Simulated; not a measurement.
# Te2Pd (Merenskyite) (P-3m1): further runs

Runs on Te2Pd (Merenskyite). Level: PBEsol. Tasks: relaxation of cell and atoms.

All numbers are computed with an electronic-structure code; they aren't measurements. Logs are shortened: lines on timing, memory, paths and dates and some standing lists are left out, and cuts for length are marked.

### 1 The structure

The structure is trigonal, space group P-3m1 (No. 164). The conventional cell has a = 4.037 Å, b = 4.037 Å, c = 5.126 Å, α = 90.00°, β = 90.00°, γ = 120.00°. Around Te (site symmetry 3m) lie 3 Pd at 2.66 Å. Around Pd (site symmetry -3m) lie 6 Te at 2.66 Å.

### 2 Relaxation of cell and atoms, PBEsol

input.yaml reads:

```yaml
crystal:
  lattice:
    - [4.0365, 0.0, 0.0]
    - [-2.01825, 3.4957115424, 0.0]
    - [0.0, 0.0, 5.1262]
  atoms:
    - { symbol: Te, position: [0.6666666667, 0.3333333333, 0.75] }
    - { symbol: Te, position: [0.3333333333, 0.6666666667, 0.25] }
    - { symbol: Pd, position: [0.0, 0.0, 0.0] }
kpoints:
  mp_grid: { grid: [8, 8, 5] }
scf:
  occupations: { method: fermi_dirac, width: 0.05 }
hamiltonian:
  xc: pbesol
  pseudopotentials: { kind: all_electron, lapw: { basis_error: 0.002 } }
output:
  forces: true
  stress: true
relax:
  f_tol: 0.02
  max_steps: 60
  cell: {}
```

Potentials or basis: all-electron LAPW, scalar-relativistic.

Started as:

```bash
> dft run input.yaml --threads 2 --pin off --max-ram 8192MiB --backend cpu --events-out ev --progress --plain --runs-dir out
```

Standard output:

```text
Warning: RAYON_NUM_THREADS=2 ignored (pool sized by the plan → 2); use --threads N
The last accepted step is kept in <dir> (removed where the run ends without a failure and the disk answers)
LAPW: plane waves up to 8.657 Å⁻¹, error target 2.0e-3 eV per atom; small_component_spin mean_spin; Pd in spheres of 1.291 Å, 28 of its electrons in bands, Dirac shells []; Te in spheres of 1.289 Å, 24 of its electrons in bands, Dirac shells [] (how accurate: hamiltonian.pseudopotentials.lapw.basis_error, Limitations)
Engine: dft, x86_64-unknown-linux-gnu
Pseudopotentials: kind: all_electron
Pseudopotential: Te, LAPW, valence charge 24, lapw/all_electron/scalar/gaussian/Te, Koelling and Harmon's equation, gaussian nucleus
Pseudopotential: Pd, LAPW, valence charge 28, lapw/all_electron/scalar/gaussian/Pd, Koelling and Harmon's equation, gaussian nucleus
Functional definition: PBEsol
  exchange = pbesol_x
  correlation = pbesol_c
Crystal: 3 atoms, lattice volume = 72.333 Å³
Basis set: ecut = 285.52179347760386 eV, 795 PW (Γ), exchange–correlation at level 2
Bands: 46, of which v1, the nominal top of the filled ones, is band 38 counted from 1 (37 counted from 0)
Symmetry: 12 space group operations
Space group: P-3m1 (ITA 164), of the structure as read, at distance tolerance 4.2e-5 Å
k-points: 40 of 320
Non-local potential: Te, projectors of the file, none
Non-local potential: Pd, projectors of the file, none
Initial density: superposition of atomic densities (chi_scale 0.1, normalization cell, long waves kept (reshape's long-wave potential 0.00 eV rms))
Initial wavefunctions: plane waves of lowest kinetic energy (no species holds an atomic orbital)
Functional: x = pbesol(κ = 0.804, μ = 0.12345679012345678), c = pbesol(β = 0.046)
iter 1 solved again at ethr=1.10e-2 eV; its pass at ethr=1.00e-1 eV (dr2=8.37e0 eV) is discarded
SCF iter   1: F=—  HF=-506856.548886 eV  |F-HF|=—  |Δ(HF+E_count)|=         —  Δρ=7.65e-2  dr2=8.37e0  ethr=1.10e-2  ⟨swp⟩=2.0  Hψ=11835  notcnv=0
preconditioner: auto → LDOS  [insulator: Δε(μ)=0.314 eV  Ē_g=10.196 eV  σ=0.050 eV  W_gap=0.70  n_scr=22 (ndim 8)  ℏωp=20.5 eV  f_vac=0.052  D(μ)=0.70/eV (n_scr^D=2)  ε∞_Penn≈5.0  β→1.0]
SCF iter   2: F=—  HF=-506857.463861 eV  |F-HF|=—  |Δ(HF+E_count)|=   9.15e-1  Δρ=5.20e-2  dr2=4.01e0  ethr=1.10e-2  ⟨swp⟩=3.0  Hψ=5333  notcnv=0
iter 3 solved again at ethr=3.33e-4 eV; its pass at ethr=5.27e-3 eV (dr2=2.53e-1 eV) is discarded
SCF iter   3: F=—  HF=-506853.516051 eV  |F-HF|=—  |Δ(HF+E_count)|=    3.95e0  Δρ=1.16e-2  dr2=2.52e-1  ethr=3.33e-4  ⟨swp⟩=2.0  Hψ=8876  notcnv=0
SCF iter   4: F=—  HF=-506853.451251 eV  |F-HF|=—  |Δ(HF+E_count)|=         —  Δρ=5.31e-3  dr2=5.03e-2  ethr=3.32e-4  ⟨swp⟩=2.0  Hψ=5438  notcnv=0
the basis was enlarged: its passes take 230.3 KiB over the memory plan, 2 of 2 planned eigensolver slots
SCF iter   5: F=—  HF=-506853.441324 eV  |F-HF|=—  |Δ(HF+E_count)|=   9.93e-3  Δρ=2.73e-3  dr2=1.14e-2  ethr=6.62e-5  ⟨swp⟩=2.0  Hψ=5434  notcnv=0
SCF iter   6: F=—  HF=-506853.438385 eV  |F-HF|=—  |Δ(HF+E_count)|=   2.94e-3  Δρ=1.43e-3  dr2=3.50e-3  ethr=1.49e-5  ⟨swp⟩=2.0  Hψ=5133  notcnv=0
SCF iter   7: F=—  HF=-506853.437401 eV  |F-HF|=—  |Δ(HF+E_count)|=   9.84e-4  Δρ=4.17e-4  dr2=2.84e-4  ethr=4.60e-6  ⟨swp⟩=2.0  Hψ=5133  notcnv=0
SCF iter   8: F=—  HF=-506853.437309 eV  |F-HF|=—  |Δ(HF+E_count)|=   9.24e-5  Δρ=5.29e-5  dr2=5.63e-6  ethr=3.74e-7  ⟨swp⟩=2.0  Hψ=5133  notcnv=0
SCF iter   9: F=-506853.437307 eV  HF=-506853.437307 eV  |F-HF|=5.53e-8  |Δ(HF+E_count)|=   1.74e-6  Δρ=8.55e-6  dr2=6.64e-8  ethr=7.41e-9  ⟨swp⟩=2.0  Hψ=5133  notcnv=0
SCF 1 converged in 9 iterations: F = -506853.437307 eV  dr2 = 6.64e-8
relax step   1: F+E_penalty+E_count = -506853.43730719 eV  Δ(F+E_penalty+E_count) = +0.000e0 eV  max|allowed force component| = 7.094e-1 eV/Å  Δτ_max = 0.0000 Å  P = +2.461 GPa  Ω = 72.333 Å³  (9 SCF iters, accepted)
Crystal: 3 atoms, lattice volume = 71.593 Å³
Basis set: ecut = 287.4859835984633 eV, 795 PW (Γ), exchange–correlation at level 2
Initial density: handed on by an earlier stage of this run
Initial wavefunctions: those handed on with the density
iter 1 solved again at ethr=3.81e-5 eV; its pass at ethr=1.00e-1 eV (dr2=2.90e-2 eV) is discarded
SCF iter   1: F=—  HF=-506853.415898 eV  |F-HF|=—  |Δ(HF+E_count)|=         —  Δρ=6.66e-3  dr2=2.90e-2  ethr=3.81e-5  ⟨swp⟩=4.0  Hψ=10566  notcnv=0
preconditioner: auto → LDOS  [metal: Δε(μ)=0.060 eV  Ē_g=10.477 eV  σ=0.050 eV  W_gap=0.29  n_scr=22 (ndim 8)  ℏωp=20.6 eV  f_vac=0.037  D(μ)=1.64/eV (n_scr^D=8)  β→1.0]
iter 2 solved again at ethr=1.67e-6 eV; its pass at ethr=3.81e-5 eV (dr2=1.27e-3 eV) is discarded
SCF iter   2: F=—  HF=-506853.407709 eV  |F-HF|=—  |Δ(HF+E_count)|=   8.19e-3  Δρ=1.46e-3  dr2=1.27e-3  ethr=1.67e-6  ⟨swp⟩=2.0  Hψ=8935  notcnv=0
SCF iter   3: F=—  HF=-506853.404161 eV  |F-HF|=—  |Δ(HF+E_count)|=   3.55e-3  Δρ=6.38e-4  dr2=2.92e-4  ethr=1.67e-6  ⟨swp⟩=3.0  Hψ=5574  notcnv=0
SCF iter   4: F=—  HF=-506853.403789 eV  |F-HF|=—  |Δ(HF+E_count)|=   3.72e-4  Δρ=1.82e-4  dr2=2.81e-5  ethr=3.84e-7  ⟨swp⟩=2.0  Hψ=5135  notcnv=0
SCF iter   5: F=—  HF=-506853.403781 eV  |F-HF|=—  |Δ(HF+E_count)|=   8.43e-6  Δρ=4.52e-5  dr2=1.88e-6  ethr=3.70e-8  ⟨swp⟩=2.0  Hψ=5135  notcnv=0
SCF iter   6: F=-506853.403780 eV  HF=-506853.403780 eV  |F-HF|=3.52e-8  |Δ(HF+E_count)|=   7.89e-7  Δρ=1.18e-5  dr2=5.08e-8  ethr=2.47e-9  ⟨swp⟩=2.2  Hψ=5142  notcnv=0
[... 12 lines left out ...]
SCF iter   6: F=-506853.492160 eV  HF=-506853.492160 eV  |F-HF|=1.26e-8  |Δ(HF+E_count)|=   1.61e-7  Δρ=7.07e-6  dr2=1.90e-8  ethr=8.93e-10  ⟨swp⟩=2.2  Hψ=5145  notcnv=0
SCF 3 converged in 6 iterations: F = -506853.492160 eV  dr2 = 1.90e-8
relax step   3: F+E_penalty+E_count = -506853.49216012 eV  Δ(F+E_penalty+E_count) = -5.485e-2 eV  max|allowed force component| = 6.111e-2 eV/Å  Δτ_max = 0.0858 Å  P = -0.695 GPa  Ω = 72.346 Å³  (6 SCF iters, accepted)
Crystal: 3 atoms, lattice volume = 71.644 Å³
Basis set: ecut = 287.34949695643036 eV, 795 PW (Γ), exchange–correlation at level 2
iter 1 solved again at ethr=1.72e-7 eV; its pass at ethr=1.00e-1 eV (dr2=1.31e-4 eV) is discarded
SCF iter   1: F=—  HF=-506853.493648 eV  |F-HF|=—  |Δ(HF+E_count)|=         —  Δρ=2.25e-4  dr2=1.43e-4  ethr=1.72e-7  ⟨swp⟩=4.3  Hψ=10991  notcnv=0
[... 5 lines left out ...]
SCF iter   5: F=-506853.493576 eV  HF=-506853.493576 eV  |F-HF|=1.63e-9  |Δ(HF+E_count)|=   1.89e-8  Δρ=2.79e-6  dr2=6.11e-9  ethr=8.33e-11  ⟨swp⟩=2.1  Hψ=5137  notcnv=0
SCF 4 converged in 5 iterations: F = -506853.493576 eV  dr2 = 6.11e-9
relax step   4: F+E_penalty+E_count = -506853.49357556 eV  Δ(F+E_penalty+E_count) = -1.415e-3 eV  max|allowed force component| = 1.240e-2 eV/Å  Δτ_max = 0.0015 Å  P = +0.098 GPa  Ω = 71.644 Å³  (5 SCF iters, accepted)
Crystal: 3 atoms, lattice volume = 71.783 Å³
Basis set: ecut = 286.9777042383132 eV, 795 PW (Γ), exchange–correlation at level 2
iter 1 solved again at ethr=2.42e-8 eV; its pass at ethr=1.00e-1 eV (dr2=1.84e-5 eV) is discarded
SCF iter   1: F=—  HF=-506853.493661 eV  |F-HF|=—  |Δ(HF+E_count)|=         —  Δρ=9.40e-5  dr2=4.61e-6  ethr=2.42e-8  ⟨swp⟩=5.0  Hψ=10588  notcnv=0
preconditioner: auto → LDOS  [metal: Δε(μ)=0.074 eV  Ē_g=10.633 eV  σ=0.050 eV  W_gap=0.32  n_scr=22 (ndim 8)  ℏωp=20.6 eV  f_vac=0.044  D(μ)=1.80/eV (n_scr^D=8)  β→1.0]
iter 2 solved again at ethr=5.35e-10 eV; its pass at ethr=6.07e-9 eV (dr2=4.07e-7 eV) is discarded
SCF iter   2: F=—  HF=-506853.493658 eV  |F-HF|=—  |Δ(HF+E_count)|=   2.58e-6  Δρ=2.76e-5  dr2=4.05e-7  ethr=5.35e-10  ⟨swp⟩=2.0  Hψ=9344  notcnv=0
SCF iter   3: F=—  HF=-506853.493656 eV  |F-HF|=—  |Δ(HF+E_count)|=   2.08e-6  Δρ=9.50e-6  dr2=6.20e-8  ethr=5.33e-10  ⟨swp⟩=3.0  Hψ=5588  notcnv=0
SCF iter   4: F=-506853.493656 eV  HF=-506853.493656 eV  |F-HF|=8.15e-9  |Δ(HF+E_count)|=   4.15e-8  Δρ=3.29e-6  dr2=8.23e-9  ethr=8.15e-11  ⟨swp⟩=2.4  Hψ=5154  notcnv=0
SCF 5 converged in 4 iterations: F = -506853.493656 eV  dr2 = 8.23e-9
relax step   5: F+E_penalty+E_count = -506853.49365622 eV  Δ(F+E_penalty+E_count) = -8.066e-5 eV  max|allowed force component| = 1.561e-3 eV/Å  Δτ_max = 0.0032 Å  P = +0.009 GPa  Ω = 71.783 Å³  (4 SCF iters, accepted)
iter 1 solved again at ethr=2.18e-11 eV; its pass at ethr=1.00e-1 eV (dr2=1.65e-8 eV) is discarded
SCF iter   1: F=—  HF=-506853.493659 eV  |F-HF|=—  |Δ(HF+E_count)|=         —  Δρ=1.47e-5  dr2=1.34e-8  ethr=2.18e-11  ⟨swp⟩=4.8  Hψ=13191  notcnv=0  reapply=24
preconditioner: auto → LDOS  [metal: Δε(μ)=0.074 eV  Ē_g=10.633 eV  σ=0.050 eV  W_gap=0.32  n_scr=22 (ndim 8)  ℏωp=20.6 eV  f_vac=0.045  D(μ)=1.79/eV (n_scr^D=8)  β→1.0]
SCF iter   2: F=-506853.493660 eV  HF=-506853.493660 eV  |F-HF|=1.14e-8  |Δ(HF+E_count)|=   6.91e-7  Δρ=2.04e-6  dr2=6.38e-9  ethr=1.76e-11  ⟨swp⟩=3.0  Hψ=5564  notcnv=0
SCF 6 converged in 2 iterations: F = -506853.493660 eV  dr2 = 6.38e-9
relax step   6: F+E_penalty+E_count = -506853.49365982 eV  Δ(F+E_penalty+E_count) = -3.602e-6 eV  max|allowed force component| = 1.578e-3 eV/Å  Δτ_max = 0.0000 Å  P = +0.009 GPa  Ω = 71.783 Å³  stress off target by 1.86e-2 GPa  SCF on the basis re-selected at this cell (its energy is not comparable with the rows above)  (2 SCF iters)
basis re-selected at this cell: Δ(F+E_penalty+E_count) = -3.602e-6 eV, ΔP = -0.000 GPa vs the last step (what re-selecting the basis moved, after the strain that the cell walked since its last selection, with what the two solves' SCF thresholds leave and, on support functions, any second-order correction that the steps lacked; it is no measure of the basis error at this ecutwfc). This SCF's stress stands 1.86e-2 GPa from its target on what of the cell is left free (relax.cell.stress_tol is 5.00e-2 GPa) and its largest allowed force component is 1.58e-3 eV/Å (relax.f_tol is 2.00e-2 eV/Å): within both
SCF converged after 2 iterations
Free energy (F): -506853.493660 eV
Harris-Foulkes:  -506853.493660 eV  (|F-HF|=1.14e-8)
Internal energy: -506853.478967 eV  (E = F + TS)
E sigma→0 (E₀):  -506853.486313 eV
Entropy (-TS):   -0.014693 eV (-4.898 meV/atom)
Fermi energy:    15.332831 eV
--- Per-component energies (eV) ---
  E_band       = -5376.806361
  E_kinetic    = 533530.787694
  E_xc         = -13280.368213
  E_electrostatic = -1027103.898447  (all electrons and nuclei)
  E_smearing   = -0.014693  (= −TS)
  E_closure    = 0.000000  (closes the sum)
  E_atoms      = -506840.913817  (free atoms, spherical and without spin; not in F)
  Σ components = -506853.493660   (vs F -506853.493660, Δ=0.00e0)
  Basis errors (estimates in eV, not in F): energy 8.2e-4 per atom: plane waves 7.6e-4 (4.3e-4 summed), levels above the bands 2.7e-67, relativity 3.2e-8, radial functions 6.1e-5, core shells 4.3e-7; eigenvalues (radial functions only) 7.8e-7; not estimated: angular momenta, meshes, grids; target (lapw.basis_error) 2.0e-3; muffin-tin radii Pd 1.288 Å, Te 1.286 Å
--- Forces (eV/Å), atoms counted from 1 ---
  atom   1  Te     0.00000000    -0.00000000    -0.00157812
  atom   2  Te    -0.00000000     0.00000000     0.00157812
  atom   3  Pd     0.00000000    -0.00000000     0.00000000
  max |Σ_I F_I| component: 1.31e-31 eV/Å
--- Stress (GPa, compression-positive) ---
        0.018587       0.000000      -0.000000
        0.000000       0.018587       0.000000
       -0.000000       0.000000      -0.009298
  P = ⅓ Tr σ = 0.0093 GPa (0.093 kbar)
--- Relaxed structure (5 steps of the walk, 4 accepted, 1 SCFs on fresh bases) ---
  F+E_penalty+E_count = -506853.49365982 eV   max|allowed force component| = 1.578e-3 eV/Å   (the final SCF, on the basis selected at the relaxed cell)
  cell:  # Å, volume = 71.7832 Å³
    - [4.038611693732427, 2.3322588957946695e-34, -2.4243274277497384e-18]
    - [-2.0193058468662133, 3.4975403227931805, 1.2121637138748698e-18]
    - [-3.0788027400192848e-18, 6.91105155960773e-34, 5.081921145447615]
  atoms:
    - { symbol: Te, position: [0.6666666666666666, 0.3333333333333333, 0.7335828473315897] }
    - { symbol: Te, position: [0.3333333333333333, 0.6666666666666666, 0.2664171526684104] }
    - { symbol: Pd, position: [7.046369981782887e-35, 4.285094734326754e-35, 9.306093322414694e-19] }
```

Run time: 2.1 min. Hardware: 2 threads of Intel Xeon at 2.50GHz (Skylake/Cascade Lake), shared host; peak memory 0.54 GiB.

Results:

| Quantity | Value |
| --- | --- |
| Free energy | -506853.4937 eV |
| Relaxed volume | 23.93 Å³/atom |
| Relaxed cell | a = 4.039 Å, b = 4.039 Å, c = 5.082 Å, α = 90.00°, β = 90.00°, γ = 120.00° |
| Space group after relaxing (to 0.05 Å) | P-3m1 (No. 164) |
| Energy gained by relaxing | 18.8 meV/atom |
| Ionic steps | 5 |
| Pressure after relaxing | 0.0 GPa |

Step by step:
```tsv
step	energy change (eV)	largest force (eV/Å)	volume (Å³)
1	0.0000	0.7094	72.33
2	-0.0549	0.0611	72.35
3	-0.0563	0.0124	71.64
4	-0.0563	0.0016	71.78
5	-0.0564	0.0016	71.78
```

Final structure:
```
Te Pd
1.0
     4.03861    0.00000    0.00000
    -2.01931    3.49754    0.00000
     0.00000    0.00000    5.08192
Te Pd
2 1
Direct
  0.66667 0.33333 0.73358
  0.33333 0.66667 0.26642
  0.00000 0.00000 0.00000
```

The run has no spin-orbit coupling, so splittings on Te are missing.

### 3 Relaxation of cell and atoms, PBEsol, target pressure 5 GPa, at which the enthalpy is minimised

input.yaml, as its differences from that of step 2:

```diff
@@ -22,2 +22,2 @@
   max_steps: 60
-  cell: {}
+  cell: { p_target: 5 }
```

Potentials or basis: all-electron LAPW, scalar-relativistic.

Started as:

```bash
> dft run input.yaml --threads 2 --pin off --max-ram 8192MiB --backend cpu --events-out ev --progress --plain --runs-dir out
```

It took 2.2 min on 2 threads of Intel Xeon at 2.50GHz (Skylake/Cascade Lake), shared host; peak memory 0.54 GiB.

The run converged. Its results:

```yaml
Free_energy: -506853.4325 eV
Relaxed_volume: 22.51 Å³/atom
Relaxed_cell: a = 3.981 Å, b = 3.981 Å, c = 4.919 Å, α = 90.00°, β = 90.00°, γ = 120.00°
Space_group_after_relaxing_to_0.05_Å: P-3m1 (No. 164)
Energy_change_on_relaxing_the_enthalpy_is_what_falls: +1.6 meV/atom
Ionic_steps: 7
Pressure_after_relaxing: 5.0 GPa
```

Step by step:
| step | energy change (eV) | largest force (eV/Å) | volume (Å³) |
| --- | --- | --- | --- |
| 1 | 0.0000 | 0.7094 | 72.33 |
| 2 | 0.0653 | 0.6335 | 66.83 |
| 3 | -0.0068 | 0.1164 | 68.01 |
| 4 | 0.0019 | 0.0265 | 67.63 |
| 5 | 0.0031 | 0.0095 | 67.58 |
| 6 | 0.0048 | 0.0009 | 67.52 |
| 7 | 0.0048 | 0.0008 | 67.52 |

Final structure:
```
CELL_PARAMETERS angstrom
3.98103 0.00000 0.00000
-1.99051 3.44767 0.00000
0.00000 0.00000 4.91940
ATOMIC_POSITIONS crystal
Te 0.66667 0.33333 0.72479
Te 0.33333 0.66667 0.27521
Pd 0.00000 0.00000 0.00000
```

Spin-orbit coupling is left out, which matters for the levels of Te.

### 4 Relaxation of cell and atoms, PBEsol, target pressure 10 GPa, at which the enthalpy is minimised

input.yaml, as its differences from that of step 3:

```diff
@@ -22,2 +22,2 @@
   max_steps: 60
-  cell: { p_target: 5 }
+  cell: { p_target: 10 }
```

Started as:

```bash
> dft run input.yaml --threads 2 --pin off --max-ram 8192MiB --backend cpu --events-out ev --progress --plain --runs-dir out
```

It took 1.8 min on 2 threads of Intel Xeon at 2.50GHz (Skylake/Cascade Lake), shared host; peak memory 0.55 GiB.

It converged, with:

| Quantity | Value |
| --- | --- |
| Free energy | -506853.3005 eV |
| Relaxed volume | 21.55 Å³/atom |
| Relaxed cell | a = 3.934 Å, b = 3.934 Å, c = 4.825 Å, α = 90.00°, β = 90.00°, γ = 120.00° |
| Space group after relaxing (to 0.05 Å) | P-3m1 (No. 164) |
| Energy change on relaxing (the enthalpy is what falls) | +45.6 meV/atom |
| Ionic steps | 6 |
| Pressure after relaxing | 10.0 GPa |
| Largest force after relaxing | 0.008 eV/Å |

Forces in eV/Å, atoms in the order of the input:
```
Te   0.000  0.000 -0.008
Te   0.000  0.000  0.008
Pd   0.000  0.000  0.000
```

Step by step:
```
step  energy change (eV)  largest force (eV/Å)  volume (Å³)
   1              0.0000                0.7094        72.33
   2              0.2089                0.3394        63.77
   3              0.1075                0.1348        65.19
   4              0.1350                0.0083        64.69
   5              0.1369                0.0081        64.65
   6              0.1369                0.0081        64.65
```

Final structure:
```xyz
3
Lattice="3.9335 0.0000 0.0000 -1.9668 3.4065 0.0000 0.0000 0.0000 4.8249" Properties=species:S:1:pos:R:3 pbc="T T T"
Te    1.9668    1.1355    3.4771
Te    0.0000    2.2710    1.3479
Pd    0.0000    0.0000    0.0000
```

The run has no spin-orbit coupling, so splittings on Te are missing.

### 5 Relaxation of cell and atoms, PBEsol, target pressure 20 GPa, at which the enthalpy is minimised

input.yaml, as its differences from that of step 4:

```diff
@@ -22,2 +22,2 @@
   max_steps: 60
-  cell: { p_target: 10 }
+  cell: { p_target: 20 }
```

Started as:

```bash
> dft run input.yaml --threads 2 --pin off --max-ram 8192MiB --backend cpu --events-out ev --progress --plain --runs-dir out
```

Wall time 2 min (2 threads of Intel Xeon at 2.50GHz (Skylake/Cascade Lake), shared host); peak memory 0.54 GiB.

Results (log left out):

```
Free energy                                            : -506852.9227 eV
Relaxed volume                                         : 20.18 Å³/atom
Relaxed cell                                           : a = 3.859 Å, b = 3.859 Å, c = 4.695 Å, α = 90.00°, β = 90.00°, γ = 120.00°
Space group after relaxing (to 0.05 Å)                 : P-3m1 (No. 164)
Energy change on relaxing (the enthalpy is what falls) : +171.5 meV/atom
Ionic steps                                            : 6
Pressure after relaxing                                : 20.0 GPa
Largest force after relaxing                           : 0.005 eV/Å
```

Forces on the atoms (eV/Å):
```
Te   0.000  0.000  0.005
Te   0.000  0.000 -0.005
Pd   0.000  0.000  0.000
```

Step by step:
```
step  energy change (eV)  largest force (eV/Å)  volume (Å³)
   1              0.0000                0.7094        72.33
   2              0.3017                0.8013        63.11
   3              0.8164                0.5811        58.54
   4              0.4806                0.1284        60.82
   5              0.5147                0.0055        60.53
   6              0.5146                0.0055        60.53
```

Final structure:
```
Te Pd
1.0
     3.85856    0.00000    0.00000
    -1.92928    3.34161    0.00000
     0.00000    0.00000    4.69482
Te Pd
2 1
Direct
  0.66667 0.33333 0.71527
  0.33333 0.66667 0.28473
  0.00000 0.00000 0.00000
```

Caveat: the volume moved by over 15 %.

[end of part 1 of 2]
